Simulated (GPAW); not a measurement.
Input of a GPAW 26.7.0 run:

Contents of run.py:

```python
import numpy as np
from ase.dft.bandgap import bandgap
from ase.io import read, write
from ase.units import GPa
from gpaw import GPAW, PW
from gpaw.spinorbit import soc_eigenstates

atoms = read('EuS.xyz')
atoms.set_initial_magnetic_moments([7.0, 0.0])

calc = GPAW(mode=PW(800),
            xc='mBEEF',
            kpts={'size': (6, 6, 6), 'gamma': True},
            occupations={'name': 'fermi-dirac', 'width': 0.05},
            nbands=25,
            convergence={'density': 1e-05, 'energy': 1e-05},
            maxiter=150,
            txt='gpaw.txt')
atoms.calc = calc
energy = atoms.get_potential_energy()
forces = atoms.get_forces()
stress = atoms.get_stress()
calc.write('gs.gpw')
write('result.traj', atoms)
print(f'Energy: {energy:.6f} eV')
print('Forces (eV/A):')
print(forces.round(4))
print('Stress (GPa):', (stress / GPa).round(3))
print('Moments:', calc.get_magnetic_moments().round(3))
print('Fermi level:', round(calc.get_fermi_level(), 4), 'eV')
print(f'Gap: {bandgap(calc)[0]:.4f} eV, direct: {bandgap(calc, direct=True)[0]:.4f} eV')

path = atoms.cell.bandpath('GXWKGLUWLK,UX', npoints=80, eps=1e-4)
bs_calc = calc.fixed_density(kpts=path, symmetry='off', nbands=39,
                             convergence={'bands': 'CBM+6.0', 'eigenstates': 1e-6}, txt='bands.txt')
bs = bs_calc.band_structure()
bs.write('bs.json')
print(f'Gap on the path: {bandgap(bs_calc)[0]:.4f} eV')

soc = soc_eigenstates(bs_calc, theta=0, phi=0, ignore_xc_potential=True)
np.savetxt('soc_bands.dat', soc.eigenvalues(), fmt='%.4f')
mesh = soc_eigenstates('gs.gpw', theta=0, phi=0, ignore_xc_potential=True)
np.savetxt('soc_mesh.dat', mesh.eigenvalues(), fmt='%.4f')
print('Fermi level with spin-orbit coupling:', round(mesh.fermi_level, 4), 'eV')
```

Contents of EuS.xyz:

```xyz
2
Lattice="0.0000000000 2.9785000000 2.9785000000 2.9785000000 0.0000000000 2.9785000000 2.9785000000 2.9785000000 0.0000000000" Properties=species:S:1:pos:R:3 pbc="T T T"
Eu     0.0000000000      0.0000000000      0.0000000000
S      2.9785000000      2.9785000000      2.9785000000
```

Potentials or basis: GPAW PAW data sets (gpaw-data 1.2.1), pw.

The run is started by

```sh
$ OMP_NUM_THREADS=1 python run.py
```

Problem. What does it give for the net moment?

Solution. 7.00 μB per cell.

Problem. What does it give for the pressure?

Solution. -0.4 GPa.

Problem. What does it give for the site moments?

Solution. Eu +6.70; S -0.08 μB.

Problem. Predict the band gap along the path.

Solution. None (metal or under the smearing width).

Levels at the corners of the path, in eV from the Fermi level:
```
point  band 19  band 20  band 21  band 22  band 23  band 24  band 25  band 26  band 27  band 28
    Γ    -0.48    -0.34    -0.18    -0.15     0.04     1.32     1.35     1.39     1.47     2.10
    X    -0.57    -0.50    -0.41    -0.29    -0.23    -0.22     0.39     3.23     3.73     4.53
    W    -0.58    -0.53    -0.40    -0.33    -0.24     2.17     2.17     2.81     2.81     3.86
    K    -0.59    -0.53    -0.42    -0.33    -0.22     1.03     1.68     3.92     4.29     4.30
    Γ    -0.48    -0.34    -0.18    -0.15     0.04     1.32     1.35     1.39     1.47     2.10
    L    -0.63    -0.51    -0.43    -0.33    -0.24     3.47     3.52     3.60     3.88     3.92
    U    -0.61    -0.51    -0.41    -0.30    -0.24     1.03     1.68     3.92     4.22     4.37
    W    -0.58    -0.53    -0.40    -0.33    -0.24     2.17     2.17     2.81     2.81     3.86
    L    -0.63    -0.51    -0.43    -0.33    -0.24     3.47     3.52     3.60     3.88     3.92
    K    -0.59    -0.53    -0.42    -0.33    -0.22     1.03     1.68     3.92     4.29     4.30
    U    -0.61    -0.51    -0.41    -0.30    -0.24     1.03     1.68     3.92     4.22     4.37
    X    -0.57    -0.50    -0.41    -0.29    -0.23    -0.22     0.39     3.23     3.73     4.53
```

Caveat: one-centre terms of the f shell are cut off; spin-orbit coupling was added after a scalar SCF, so levels and gaps hold it while energy, forces, pressure and moments don't; this program's spin-orbit splittings come out too wide for heavy elements; the PAW data sets were made with another functional, which shifts forces and pressure a little; a cell with one magnetic atom can't hold antiferromagnetic order, which such compounds often take; without U or exact exchange the f levels are misplaced, which can close gaps and shift moments and volumes. The state reached can hang on the start; a lower one may exist.

**Measured values to compare with.**

“Crystal-field mediated electronic transitions of EuS up to 35 GPa”, 2022, pmc:8786971 reports, for a powder of EuS at 300 K: band gap 1.72 eV (optical).

Against the measured gap of EuS, 1.72 eV (optical; 300 K; powder; “Crystal-field mediated electronic transitions of EuS up to 35 GPa”, 2022, pmc:8786971), the calculated 0.00 eV is off by -1.72 eV. So large a miss can be the level of theory's own, or it may mean another phase, state or a wrong row. The value is that of mBEEF, without temperature or zero-point motion. The run's magnetic order (collinear spin, ferromagnetic start, spin-orbit coupling) needn't be the measured crystal's.

The mBEEF band structure behind this (2 atoms in its input) took 8.5 min on one thread of Intel Xeon Platinum 8488C (Sapphire Rapids). The host was shared with other jobs.
